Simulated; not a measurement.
Method: DFT PBE, scalar-relativistic, plane waves, PAW. All cells share a 420 eV cutoff and Γ-centred k meshes spaced at most about 0.3 Å⁻¹ (about 0.25 or finer for metals, 2π included). No spin polarisation.

Each guess is relaxed in cell and atoms at zero pressure, on a coarse mesh first where it starts far from rest and then on a converged one. The steps can't lower the symmetry of the start, but it can rise. Energies are static (0 K, no zero-point motion).

Two unrelaxed guesses for Te₂Pd₃:

A.

```yaml
crystal:
  lattice:
    - [-2.81001, 2.81001, 3.56050]
    - [2.81001, -2.81001, 3.56050]
    - [2.81001, 2.81001, -3.56050]
  atoms:
    - { symbol: Te, position: [0.81961, 0.81961, 0.00000] }
    - { symbol: Te, position: [0.18039, 0.18039, 0.00000] }
    - { symbol: Pd, position: [0.75000, 0.25000, 0.50000] }
    - { symbol: Pd, position: [0.25000, 0.75000, 0.50000] }
    - { symbol: Pd, position: [0.50000, 0.50000, 0.00000] }
```

B.

```yaml
crystal:
  lattice:
    - [4.30888, 0.00000, 0.00000]
    - [-2.15444, 3.73160, 0.00000]
    - [0.00000, 0.00000, 7.72527]
  atoms:
    - { symbol: Te, position: [0.00000, 0.00000, 0.31392] }
    - { symbol: Te, position: [0.00000, 0.00000, 0.68608] }
    - { symbol: Pd, position: [0.50000, 0.00000, 0.50000] }
    - { symbol: Pd, position: [0.00000, 0.50000, 0.50000] }
    - { symbol: Pd, position: [0.50000, 0.50000, 0.50000] }
```

Task: Do they relax into the same structure? If not, which is lower?

Result: No. A ends lower, by 230 meV/atom. A: I4/mmm at 22.5 Å³/atom → I4/mmm at 23.6 Å³/atom; B: P6/mmm at 24.8 Å³/atom → P6/mmm at 28.8 Å³/atom. Counting Te atoms around Pd (those within 1.25 times the shortest such distance or 1.15 times the sum of covalent radii; a slash parts the counts of unlike sites), the end of A has Pd 2/4 and the end of B has Pd 4. End of A. Conventional cell: a = 5.283 Å, c = 8.460 Å. Te has 5 Pd at 2.61–2.69 Å; around Pd on a site of symmetry -4m2 lie 4 Te at 2.69 Å; Pd on a site of symmetry 4/mmm has 2 Te at 2.61 Å. End of B. Conventional cell: a = 5.167 Å, c = 6.236 Å. Te has 6 Pd at 3.02 Å and 2 Te at 3.11–3.12 Å; Pd is surrounded by 4 Pd at 2.58 Å and 4 Te at 3.02 Å.

Ends held by symmetry can be saddle points. Neither end is the lowest form computed: that has space group Cmcm (No. 63), is reached from a Materials Project cell and lies 0.34 eV/atom below the better end. These runs have no spin–orbit coupling, which can matter for Te. Some candidate types were left out of the draw beforehand, so a known form may be missing.
